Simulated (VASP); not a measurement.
The system is Mg3Sb2.

```
Sb Mg
1.0
     4.58200    0.00000    0.00000
    -2.29100    3.96813    0.00000
     0.00000    0.00000    7.24400
Sb Mg
2 3
Direct
  0.66667 0.33333 0.76500
  0.33333 0.66667 0.23500
  0.00000 0.00000 0.00000
  0.66667 0.33333 0.37000
  0.33333 0.66667 0.63000
```

```yaml
Program: VASP 6.6.1
Task: relaxation of cell and atoms
Functional: vdW-DF2
Potentials_or_basis: VASP PAW PBE potentials, release 64 (Sb, Mg)
Cutoff: 600 eV
k_mesh: 7 × 7 × 4
Occupations: fermi-dirac, width 0.05 eV
Spin: no spin polarisation
```

At the start: pressure 3.4 GPa; volume 26.34 Å³/atom.

How do energy, volume and symmetry change on relaxing?

Over 8 steps the energy falls by 23.3 meV/atom and the volume is 28.39 Å³/atom (+7.8 %); space group P-3m1 (No. 164, to 0.05 Å).

The path:
| step | energy change (eV) | largest force (eV/Å) | pressure (GPa) | volume (Å³) |
| --- | --- | --- | --- | --- |
| 1 | 0.0000 | 0.4160 | 3.40 | 131.71 |
| 2 | -0.1149 | 0.0278 | -0.17 | 142.65 |
| 3 | -0.1150 | 0.0400 | -0.07 | 142.24 |
| 4 | -0.1160 | 0.0238 | -0.02 | 142.06 |
| 5 | -0.1163 | 0.0132 | 0.01 | 141.94 |
| 6 | -0.1163 | 0.0117 | 0.01 | 141.92 |
| 7 | -0.1163 | 0.0113 | 0.01 | 141.92 |
| 8 | -0.1163 | 0.0066 | 0.00 | 141.96 |

Final structure:
```
CELL_PARAMETERS angstrom
4.67111 0.00000 0.00000
-2.33555 4.04530 0.00000
0.00000 0.00000 7.51267
ATOMIC_POSITIONS crystal
Sb 0.66667 0.33333 0.76827
Sb 0.33333 0.66667 0.23173
Mg 0.00000 0.00000 0.00000
Mg 0.66667 0.33333 0.36920
Mg 0.33333 0.66667 0.63080
```

Caveat: the PAW data sets were made with another functional, which shifts forces and pressure a little.

The vdW-DF2 cell relaxation behind this (5 atoms in its input) took 12 min of wall time on one MPI rank of Intel Xeon Platinum 8375C (Ice Lake). Launch command: `mpirun -np 1 vasp_std > vasp.out`. The host was shared, so the time is rough.
